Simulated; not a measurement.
## CrTe2 under changes of volume

One of the cells (26.710 Å³/atom); the others are scaled copies at fixed shape and fractional positions:

```
CELL_PARAMETERS angstrom
3.86326 0.00000 0.00000
-1.93163 3.34568 0.00000
0.00000 0.00000 6.19955
ATOMIC_POSITIONS crystal
Te 0.66667 0.33333 0.74788
Te 0.33333 0.66667 0.25212
Cr 0.00000 0.00000 0.50000
```

The cell is a database's computed one.

| Property | Result |
| --- | --- |
| Program | unnamed code |
| Functional | PBE |
| Potentials or basis | built-in PAW |
| Cutoff | 420 eV (not typed: the program's choice for these potentials) |
| k mesh | 8 × 8 × 5 |
| Occupations | fermi-dirac, width 0.05 eV |
| Spin | collinear spin, ferromagnetic start |
| Starting moments | [0.0, 0.0, 3.0] μB |

```tsv
volume (Å³/atom)	energy over the lowest point (meV/atom)	pressure (GPa)	moment (μB per cell)	largest force (eV/Å)
25.108	?	?	?	?
25.642	4.33	1.9	2.50	0.260
26.176	0.07	0.6	2.51	0.102
26.710	0.00	-0.6	2.52	0.043
27.244	3.68	-1.6	2.53	0.177
27.779	10.72	-2.6	2.53	0.301
28.313	20.74	-3.4	2.54	0.414
```

Question: What does the run at 25.108 Å³/atom give?

Answer: Energy over the lowest point 13.24 meV/atom; pressure 3.4 GPa; moment 2.48 μB per cell; largest force 0.432 eV/Å.

Worked out: A Birch-Murnaghan fit of order 3 (a polynomial in V^(-2/3)) to the other rows has its minimum at 26.45 Å³/atom with B0 = V·E''(V) = 59 GPa and B' = 4.6 at fixed shape and positions, which overstates the stiffness. It gives 13.29 meV/atom at 25.108 Å³/atom, against the run's 13.24, and -dE/dV = 3.4 GPa, against 3.4. A straight line through the other rows of the moment, of slope 0.0144 μB per Å³/atom, extrapolates to 2.49 μB, against the run's 2.48.

Energies are extrapolated to zero smearing.

Caveats: this functional lacks dispersion, which binds the layers, so the pressure and a relaxed spacing across them are unreliable; a cell with one magnetic atom can't hold antiferromagnetic order, which such compounds often take.

Cost: 7 timed runs behind this (PBE single point; inputs of 3 atoms) took 18 to 26 s of wall time each (median 20 s), on one thread of Intel Xeon at 2.3 GHz. Launch command: `dft run input.yaml --threads 1 --pin off --max-ram 3584MiB --backend cpu --events-out ev --progress --plain --runs-dir out`. The hosts were shared, so the times are rough. The program was a development build.
